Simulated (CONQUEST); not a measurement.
PbO2 under changes of volume

One of the cells (12.888 Å³/atom); the others are scaled copies at fixed shape and fractional positions:

```
CELL_PARAMETERS angstrom
3.79555 0.00000 0.00000
0.00000 3.79555 0.00000
0.00000 0.00000 5.36771
ATOMIC_POSITIONS crystal
Pb 0.00000 0.00000 0.00000
Pb 0.50000 0.50000 0.50000
O 0.00000 0.50000 0.25000
O 0.50000 0.00000 0.75000
O 0.00000 0.50000 0.75000
O 0.50000 0.00000 0.25000
```

The cell comes from a database or a generator and needn't be the stable form of this composition.

| Item | Value |
| --- | --- |
| Program | CONQUEST 1.3 |
| Functional | PBE |
| Potentials or basis | PseudoDojo NC PBE, DZP, grid of 40 × 40 × 60 points |
| k mesh | 7 × 7 × 5 |
| Occupations | fermi-dirac, width 0.05 eV |
| Spin | no spin polarisation |

```tsv
volume (Å³/atom)	energy over the lowest point (meV/atom)	pressure (GPa)
12.362	54.04	15.8
12.625	31.86	11.0
12.888	16.49	7.8
13.414	0.00	2.7
13.940	?	?
```

Question: What does the run at 13.940 Å³/atom give?

Answer: Energy over the lowest point 1.12 meV/atom; pressure -2.2 GPa.

Worked out: A Birch-Murnaghan fit of order 2 (a polynomial in V^(-2/3)) to the other rows has its minimum at 13.63 Å³/atom, just outside them, with B0 = V·E''(V) = 128 GPa. It gives 1.46 meV/atom at 13.940 Å³/atom, against the run's 1.12, and -dE/dV = -2.8 GPa, against -2.2.

Energies are extrapolated to zero smearing.

Caveats: the basis of atomic orbitals isn't converged, which shifts pressures, moduli and gaps; the run breaks the cell's symmetry a little.

Time and hardware: 5 timed runs behind this (PBE equation of state) took 1.9 to 2.1 min of wall time each (median 2.1 min), on one thread of Intel Xeon Platinum 8259CL (Skylake/Cascade Lake). Launch command: `Conquest`. The hosts were shared, so the times are rough.
